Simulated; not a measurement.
# Stiffness of compounds in space group P4/nmm

Level of theory: DFT, PBE, all-electron LAPW, scalar-relativistic.

All compounds have space group P4/nmm with 4 atoms in the primitive cell. V0, B0 and B0′ come from third-order Birch–Murnaghan fits to pressures at five volumes, with shape and internal coordinates held; prototypes and MP cells needn't be known phases. No run is spin-polarised.

Spin–orbit coupling is left out, though it moves levels of the heavy atoms by tenths of an eV or more.

InBi: In 2a (0.000 0.000 0.000), Bi 2c (0.000 0.500 0.386); shape as in a = 4.97 Å, b = 4.97 Å, c = 4.83 Å, α = 90.00°, β = 90.00°, γ = 90.00°; COD 1527698, reported, may be off; 8×8×9 mesh, smearing 0.05 eV; no spin
AgI: Ag 2a (0.000 0.000 0.000), I 2c (0.500 0.000 0.300); shape as in a = 4.58 Å, b = 4.58 Å, c = 6.00 Å, α = 90.00°, β = 90.00°, γ = 90.00°; COD 1509387, reported; 5×5×4 mesh, smearing 0.01 eV; no spin
SnO: Sn 2c (0.000 0.500 0.238), O 2a (0.000 0.000 0.000); shape as in a = 3.80 Å, b = 3.80 Å, c = 4.84 Å, α = 90.00°, β = 90.00°, γ = 90.00°; COD 9008956, reported; 8×8×6 mesh, smearing 0.01 eV; no spin

```tsv
compound	V0 (Å³/atom)	B0 (GPa)	B0′
InBi	?	41	4.8
AgI	?	31	5.4
SnO	18.27	?	4.4
```

(1) Fill in "V0 (Å³/atom)" for the row "AgI".

(2) Give the missing entry: row "InBi", column "V0 (Å³/atom)".

(3) What belongs in the row "SnO", column "B0 (GPa)"?

Results:

(1) 32.09.

(2) 31.29.

(3) 85.

Time and hardware: 23 timed runs behind this (inputs of 4 atoms) needed 18 s to 4 min of wall time each (median 53 s), on one thread of various AMD EPYC, Arm Neoverse and Intel Xeon processors (where recorded). Launch command of the longest: `dft run input.yaml --threads 1 --pin off --max-ram 3072MiB --backend cpu --events-out ev --progress --plain --runs-dir out`. Some hosts were shared with other jobs. The program was a development build.
